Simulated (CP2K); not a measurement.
# Ga2AsP (R3m) in CP2K: reference runs

How does Ga2AsP come out in PBEsol? The cell is run as given and disturbed.

All numbers are computed with CP2K 2026.2; they aren't measurements. Logs are shortened: lines on timing, memory, paths and dates and some standing lists are left out, and cuts for length are marked.

### Step 1. The crystal as given

The structure is trigonal, space group R3m (No. 160). The conventional cell has a = 3.930 Å, b = 3.930 Å, c = 19.252 Å, α = 90.00°, β = 90.00°, γ = 120.00°. As (site symmetry 3m) has 4 Ga at 2.42 to 2.45 Å as nearest neighbours. Ga (site symmetry 3m) is surrounded by 1 P at 2.36 Å and 3 As at 2.42 Å. Ga (site symmetry 3m) has 3 P at 2.39 Å and 1 As at 2.45 Å as nearest neighbours. P (site symmetry 3m) has 4 Ga at 2.36 to 2.39 Å as nearest neighbours.

The cell comes from a database or a generator and needn't be the stable form of this composition.

### Step 2. Single point, PBEsol

File ga2asp_scf.inp:

```
&GLOBAL
  PROJECT ga2asp_scf
  RUN_TYPE ENERGY_FORCE
  PRINT_LEVEL LOW
&END GLOBAL
&FORCE_EVAL
  METHOD QS
  STRESS_TENSOR ANALYTICAL
  &DFT
    BASIS_SET_FILE_NAME BASIS_MOLOPT_UZH
    POTENTIAL_FILE_NAME POTENTIAL_UZH
    &MGRID
      CUTOFF 450
      REL_CUTOFF 60
      NGRIDS 4
    &END MGRID
    &QS
      METHOD GPW
      EPS_DEFAULT 1.0E-10
    &END QS
    &KPOINTS
      SCHEME MONKHORST-PACK 8 8 8
      GAMMA_CENTERED T
      SYMMETRY T
      SYMMETRY_BACKEND SPGLIB
    &END KPOINTS
    &SCF
      SCF_GUESS ATOMIC
      EPS_SCF 1.0E-6
      MAX_SCF 100
      ADDED_MOS 14
      CHOLESKY OFF
      EPS_EIGVAL 1.0E-7
      &DIAGONALIZATION ON
        ALGORITHM STANDARD
      &END DIAGONALIZATION
      &MIXING ON
        METHOD BROYDEN_MIXING
        ALPHA 0.4
        BETA 1.5
        NBUFFER 8
      &END MIXING
      &SMEAR ON
        METHOD FERMI_DIRAC
        ELECTRONIC_TEMPERATURE 580.23
      &END SMEAR
    &END SCF
    &XC
      &XC_FUNCTIONAL
        &GGA_X_PBE_SOL
        &END GGA_X_PBE_SOL
        &GGA_C_PBE_SOL
        &END GGA_C_PBE_SOL
      &END XC_FUNCTIONAL
    &END XC
    &PRINT
      &KPOINTS ON
      &END KPOINTS
      &MULLIKEN ON
      &END MULLIKEN
      &MO ON
        ENERGIES T
        OCCUPATION_NUMBERS T
        &EACH
          QS_SCF 0
        &END EACH
        ADD_LAST NUMERIC
      &END MO
      &LOWDIN ON
      &END LOWDIN
      &HIRSHFELD ON
        SHAPE_FUNCTION DENSITY
      &END HIRSHFELD
    &END PRINT
  &END DFT
  &SUBSYS
    &CELL
      A 6.8066263240 0.0000000000 0.0000000000
      B 5.6719511062 3.7628622833 0.0000000000
      C 5.6719511062 1.7103528836 3.3516899583
      PERIODIC XYZ
    &END CELL
    &COORD
      SCALED
      As  0.8750665300 0.8750665300 0.8750665300
      Ga  0.4975089600 0.4975089600 0.4975089600
      Ga  0.0024443000 0.0024443000 0.0024443000
      P   0.3749802200 0.3749802200 0.3749802200
    &END COORD
    &KIND As
      BASIS_SET TZVP-MOLOPT-PBE-GTH-q5
      POTENTIAL GTH-PBE-q5
    &END KIND
    &KIND Ga
      BASIS_SET TZVP-MOLOPT-PBE-GTH-q13
      POTENTIAL GTH-PBE-q13
    &END KIND
    &KIND P
      BASIS_SET TZVP-MOLOPT-PBE-GTH-q5
      POTENTIAL GTH-PBE-q5
    &END KIND
    &PRINT
      &ATOMIC_COORDINATES ON
      &END ATOMIC_COORDINATES
      &CELL ON
      &END CELL
    &END PRINT
  &END SUBSYS
  &PRINT
    &FORCES ON
    &END FORCES
    &STRESS_TENSOR ON
    &END STRESS_TENSOR
  &END PRINT
&END FORCE_EVAL
```

Potentials or basis: POTENTIAL_UZH As GTH-PBE-q5, Ga GTH-PBE-q13, P GTH-PBE-q5; TZVP-MOLOPT-PBE-GTH basis.

Command:

```bash
> OMP_NUM_THREADS=1 mpirun -n 3 cp2k.psmp -i ga2asp_scf.inp -o ga2asp_scf.out
```

ga2asp_scf.out:

```text

 CP2K| version string:                                       CP2K version 2026.2
 CP2K| Input file name                                            ga2asp_scf.inp

 GLOBAL| Force Environment number                                              1
 GLOBAL| Basis set file name                                    BASIS_MOLOPT_UZH
 GLOBAL| Potential file name                                       POTENTIAL_UZH
 GLOBAL| MM Potential file name                                     MM_POTENTIAL
 GLOBAL| Coordinate file name                                      __STD_INPUT__
 GLOBAL| Method name                                                        CP2K
 GLOBAL| Project name                                                 ga2asp_scf
 GLOBAL| Run type                                                   ENERGY_FORCE
 GLOBAL| FFT library                                                       FFTW3
 GLOBAL| Diagonalization library                                       ScaLAPACK
 GLOBAL| Cholesky decomposition library                                ScaLAPACK
 GLOBAL| DGEMM library                                                      BLAS
 GLOBAL| Direct generalized diagonalization requested                          F
 GLOBAL| Matrix multiplication library                                 ScaLAPACK
 GLOBAL| Global print level                                                  LOW
 GLOBAL| Total number of message passing processes                             3
 GLOBAL| Number of threads for this process                                    1
 GLOBAL| CPU model name                                                  UNKNOWN

 CELL| Volume [angstrom^3]:                                            85.844815
 CELL| Vector a [angstrom]:       6.807     0.000     0.000   |a| =     6.806626
 CELL| Vector b [angstrom]:       5.672     3.763     0.000   |b| =     6.806626
 CELL| Vector c [angstrom]:       5.672     1.710     3.352   |c| =     6.806626
 CELL| Angle (b,c), alpha [degree]:                                    33.560926
 CELL| Angle (a,c), beta  [degree]:                                    33.560926
 CELL| Angle (a,b), gamma [degree]:                                    33.560926
 CELL| Numerically orthorhombic:                                              NO
 CELL| Periodicity                                                           XYZ

 CELL_REF| Volume [angstrom^3]:                                        85.844815
 CELL_REF| Vector a [angstrom     6.807     0.000     0.000   |a| =     6.806626
 CELL_REF| Vector b [angstrom     5.672     3.763     0.000   |b| =     6.806626
 CELL_REF| Vector c [angstrom     5.672     1.710     3.352   |c| =     6.806626
 CELL_REF| Angle (b,c), alpha [degree]:                                33.560926
 CELL_REF| Angle (a,c), beta  [degree]:                                33.560926
 CELL_REF| Angle (a,b), gamma [degree]:                                33.560926
 CELL_REF| Numerically orthorhombic:                                          NO
 CELL_REF| Periodicity                                                       XYZ
[... 9 lines left out ...]
 TOTAL NUMBERS AND MAXIMUM NUMBERS

  Total number of            - Atomic kinds:                                   3
                             - Atoms:                                          4
                             - Shell sets:                                     4
                             - Shells:                                        34
                             - Primitive Cartesian functions:                 20
                             - Cartesian basis functions:                    116
                             - Spherical basis functions:                    102

  Maximum angular momentum of- Orbital basis functions:                        3
                             - Local part of the GTH pseudopotential:          0
                             - Non-local part of the GTH pseudopotential:      4

 MODULE QUICKSTEP: ATOMIC COORDINATES IN ANGSTROM

   Atom Kind Element         X             Y             Z       Z(eff)     Mass
      1    1 As   33     15.882920      4.789427      2.932952   5.0000  74.9216
      2    2 Ga   31      9.030051      2.722974      1.667496  13.0000  69.7230
      3    2 Ga   31      0.044365      0.013378      0.008193  13.0000  69.7230
      4    3 P    15      6.806089      2.052347      1.256817   5.0000  30.9738

 SCF PARAMETERS         Density guess:                                    ATOMIC
[... 9 lines left out ...]
                        --------------------------------------------------------
                        level_shift [a.u.]:                             0.000000
                        added MOs                                        14    0
                        --------------------------------------------------------
                        Mixing method:                            BROYDEN_MIXING
[... 11 lines left out ...]
 *******************************************************************************
 BRILLOUIN| K-point scheme                                        Monkhorst-Pack
 BRILLOUIN| K-Point grid                                             8    8    8
 BRILLOUIN| Gamma-centered k-point mesh                                     ON
 BRILLOUIN| K-point symmetry accuracy                               0.100000E-05
 BRILLOUIN| K-Point point group symmetrization                                ON
[... 71 lines left out ...]
    11 Broy./Diag. 0.40E+00    3.1     0.00022939      -161.7944124078  4.69E-04
    12 Broy./Diag. 0.40E+00    3.1     0.00002132      -161.7942054787  2.07E-04
    13 Broy./Diag. 0.40E+00    3.2     0.00001350      -161.7941392942  6.62E-05
    14 Broy./Diag. 0.40E+00    3.2     0.00000591      -161.7941366654  2.63E-06
    15 Broy./Diag. 0.40E+00    3.1     0.00000302      -161.7941399677 -3.30E-06
    16 Broy./Diag. 0.40E+00    3.2     0.00000223      -161.7941488765 -8.91E-06
    17 Broy./Diag. 0.40E+00    3.1     0.00000072      -161.7941514437 -2.57E-06

  *** SCF run converged in    17 steps ***

  Electronic density on regular grids:        -35.9999999286        0.0000000714
  Core density on regular grids:               35.9999999961       -0.0000000039
  Total charge density on r-space grids:        0.0000000675
  Total charge density g-space grids:           0.0000000675

  Overlap energy of the core charge distribution:               0.00000000791901
  Self energy of the core charge distribution:               -224.53095284131570
  Core Hamiltonian energy:                                     64.95370300889198
  Hartree energy:                                              21.09338319157987
  Exchange-correlation energy:                                -23.31028475603522
  Electronic entropic energy:                                  -0.00000005469377
  Fermi energy:                                                 0.18202512221429

  Total energy:                                              -161.79415144365365
  Total energy (extrapolated to T->0):                       -161.79415141630676

 MO| EIGENVALUES AND OCCUPATION NUMBERS FOR K POINT 1
 MO|
 MO|  Index      Eigenvalue [a.u.]        Eigenvalue [eV]             Occupation
 MO|      1              -0.379040             -10.314199               2.000000
 MO|      2              -0.376614             -10.248194               2.000000
 MO|      3              -0.376614             -10.248194               2.000000
 MO|      4              -0.374633             -10.194292               2.000000
 MO|      5              -0.373723             -10.169517               2.000000
 MO|      6              -0.373723             -10.169517               2.000000
[... 480 lines left out ...]
 MO|     31               0.620539              16.885720               0.000000
 MO|     32               0.644580              17.539903               0.000000
 MO| Sum:                                                              36.000000
 MO| E(Fermi):            0.182025 a.u.          4.953155 eV
 MO| Band gap:            0.132661 a.u.          3.609877 eV

 MO| EIGENVALUES AND OCCUPATION NUMBERS FOR K POINT 14
 MO|
 MO|  Index      Eigenvalue [a.u.]        Eigenvalue [eV]             Occupation
 MO|      1              -0.379593             -10.329241               2.000000
 MO|      2              -0.377953             -10.284629               2.000000
 MO|      3              -0.375798             -10.225991               2.000000
 MO|      4              -0.374344             -10.186420               2.000000
 MO|      5              -0.373850             -10.172964               2.000000
 MO|      6              -0.373486             -10.163081               2.000000
[... 24 lines left out ...]
 MO|     31               0.636790              17.327931               0.000000
 MO|     32               0.650148              17.691436               0.000000
 MO| Sum:                                                              36.000000
 MO| E(Fermi):            0.182025 a.u.          4.953155 eV
 MO| Band gap:            0.139337 a.u.          3.791548 eV

 [... the levels of further k-points ...]

 !-----------------------------------------------------------------------------!
                     Mulliken Population Analysis

 #  Atom  Element  Kind  Atomic population                           Net charge
       1     As       1          4.583236                              0.416764
       2     Ga       2         13.222510                             -0.222510
       3     Ga       2         12.889668                              0.110332
       4     P        3          5.304586                             -0.304586
 # Total charge                             36.000000                 -0.000000

 !-----------------------------------------------------------------------------!

 !-----------------------------------------------------------------------------!
                           Hirshfeld Charges

  #Atom  Element  Kind  Ref Charge     Population                    Net charge
      1       As     1       5.000          5.117                        -0.117
      2       Ga     2      13.000         12.889                         0.111
      3       Ga     2      13.000         12.856                         0.144
      4       P      3       5.000          5.138                        -0.138

  Total Charge                                                           -0.000
 !-----------------------------------------------------------------------------!

 LOWDIN POPULATION ANALYSIS

 #  Atom  Element  Kind  Atomic population                           Net charge
       1     As       1          3.965024                              1.034976
       2     Ga       2         14.020257                             -1.020257
       3     Ga       2         13.836576                             -0.836576
       4     P        3          4.178143                              0.821857
 # Total charge                             36.000000                 -0.000000

 ENERGY| Total FORCE_EVAL ( QS ) energy [hartree]           -161.794151219167475

 FORCES| Atomic forces [hartree/bohr]
 FORCES|   Atom     x               y               z               |f|
 FORCES|      1  4.51480015E-04  1.36136175E-04  8.33690456E-05   4.78871235E-04
 FORCES|      2 -4.79700655E-04 -1.44661778E-04 -8.85799539E-05   5.08808566E-04
 FORCES|      3  8.74051801E-04  2.63568506E-04  1.61403815E-04   9.27084732E-04
 FORCES|      4 -5.98233705E-04 -1.80380962E-04 -1.10471376E-04   6.34527211E-04
 FORCES| Sum     2.47597457E-04  7.46619410E-05  4.57215309E-05
 FORCES| Total atomic force                                       2.62620191E-04

 STRESS| Analytical stress tensor [bar]
 STRESS|                        x                   y                   z
 STRESS|      x        1.96870547371E+04   3.27648706734E+03   2.00648714421E+03
 STRESS|      y        3.27648706734E+03   9.80955897081E+03   6.05096207461E+02
 STRESS|      z        2.00648714421E+03   6.05096207461E+02   9.19192888024E+03
 STRESS| 1/3 Trace                                             1.28961808627E+04
 STRESS| Determinant                                           1.63773338792E+12

 STRESS| Eigenvectors and eigenvalues of the analytical stress tensor [bar]
 STRESS|                        1                   2                   3
 STRESS| Eigenvalues   8.82138928570E+03   8.82154773269E+03   2.10456055698E+04
 STRESS|      x          -0.086744014080     -0.321889493707      0.942795115527
 STRESS|      y          -0.295046416962      0.912206851111      0.284299617699
 STRESS|      z           0.951537223580      0.253507030725      0.174100825713
```

Run time: 61 s. Hardware: 3 MPI ranks of Arm Neoverse V2, shared host.

What came out:

- Free energy: -4402.6428 eV
- Pressure: 1.3 GPa
- Largest force: 0.048 eV/Å
- Band gap on the k mesh: 0.86 eV, direct
- Mulliken charges: As +0.42; Ga -0.22, +0.11; P -0.30 e
- Hirshfeld charges: As -0.12; Ga +0.11, +0.14; P -0.14 e

Forces on the atoms (eV/Å):
```
As   0.023  0.007  0.004
Ga  -0.025 -0.007 -0.005
Ga   0.045  0.014  0.008
P   -0.031 -0.009 -0.006
```

Caveat: Mulliken charges move with the basis; the potentials were made for another functional, which shifts forces and pressure; the basis of atomic orbitals isn't converged, which shifts pressures, moduli and gaps.

### Step 3. Single point, PBEsol (atoms moved at random, drawn with an rms of 0.05 Å)

ga2asp_scf.inp: that of step 2 with these lines changed.

```diff
@@ -44,3 +44,3 @@
         METHOD FERMI_DIRAC
-        ELECTRONIC_TEMPERATURE 580.23
+        ELECTRONIC_TEMPERATURE [K] 580.226
       &END SMEAR
@@ -73,2 +73,11 @@
       &END HIRSHFELD
+      &E_DENSITY_CUBE ON
+        STRIDE 1
+      &END E_DENSITY_CUBE
+      &V_HARTREE_CUBE ON
+        STRIDE 1
+      &END V_HARTREE_CUBE
+      &ELF_CUBE ON
+        STRIDE 1
+      &END ELF_CUBE
     &END PRINT
@@ -77,5 +86,4 @@
     &CELL
-      A 6.8066263240 0.0000000000 0.0000000000
-      B 5.6719511062 3.7628622833 0.0000000000
-      C 5.6719511062 1.7103528836 3.3516899583
+      ABC 6.8066263240 6.8066263240 6.8066263240
+      ALPHA_BETA_GAMMA 33.5609262183 33.5609262188 33.5609262189
       PERIODIC XYZ
@@ -84,6 +92,6 @@
       SCALED
-      As  0.8750665300 0.8750665300 0.8750665300
-      Ga  0.4975089600 0.4975089600 0.4975089600
-      Ga  0.0024443000 0.0024443000 0.0024443000
-      P   0.3749802200 0.3749802200 0.3749802200
+      As  0.8717750000 0.8830620000 0.8698790000
+      Ga  0.5004780000 0.4881000000 0.5016860000
+      Ga  -0.0084330000 0.0125600000 0.0095830000
+      P   0.3691360000 0.3740480000 0.3826100000
     &END COORD
@@ -106,2 +114,4 @@
       &END CELL
+      &SYMMETRY ON
+      &END SYMMETRY
     &END PRINT
```

Potentials or basis: POTENTIAL_UZH As GTH-PBE-q5, Ga GTH-PBE-q13, P GTH-PBE-q5; TZVP-MOLOPT-PBE-GTH basis.

Command:

```bash
> OMP_NUM_THREADS=1 mpirun -n 3 cp2k.psmp -i ga2asp_scf.inp -o ga2asp_scf.out
```

Wall time 97 s (3 MPI ranks of Arm Neoverse V2, shared host).

Results (log left out):

```yaml
Free_energy: -4402.6120 eV
Pressure: 1.4 GPa
Largest_force: 0.655 eV/Å
Band_gap_on_the_k_mesh: 0.64 eV, direct
Mulliken_charges: As +0.41; Ga -0.22, +0.11; P -0.31 e
Hirshfeld_charges: As -0.12; Ga +0.11, +0.15; P -0.13 e
```

Forces on the atoms (eV/Å):
```
As   0.310 -0.410  0.406
Ga   0.047  0.522 -0.306
Ga  -0.255 -0.366 -0.021
P   -0.108  0.253 -0.084
```

Stress tensor (GPa, compression positive):
```
 2.02 -0.09  0.60
-0.09  1.42 -0.20
 0.60 -0.20  0.88
```

Levels at points of the mesh, in eV from the valence-band top:
```
           k point  band 15  band 16  band 17  band 18  band 19  band 20  band 21  band 22
(0.00, 0.00, 0.00)    -1.51    -0.25    -0.17     0.00     0.64     1.00     3.34     3.44
(0.00, 0.00, 0.50)    -3.66    -3.39    -2.67    -2.02     1.66     2.19     4.37     4.64
(0.00, 0.50, 0.00)    -3.65    -3.39    -2.72    -1.94     1.59     2.37     4.43     4.54
(0.00, 0.50, 0.50)    -3.05    -2.97    -1.40    -1.29     0.85     1.15     1.45     4.33
(0.50, 0.00, 0.00)    -3.62    -3.43    -2.65    -2.01     1.69     2.21     4.41     4.57
(0.50, 0.00, 0.50)    -3.07    -3.00    -1.35    -1.31     0.85     1.14     1.47     4.38
(0.50, 0.50, 0.00)    -3.06    -2.96    -1.39    -1.31     0.85     1.13     1.44     4.33
(0.50, 0.50, 0.50)    -1.44    -1.27    -0.66    -0.38     1.06     1.73     3.93     4.14
```

Caveat: Mulliken charges move with the basis; the potentials were made for another functional, which shifts forces and pressure; the basis of atomic orbitals isn't converged, which shifts pressures, moduli and gaps.
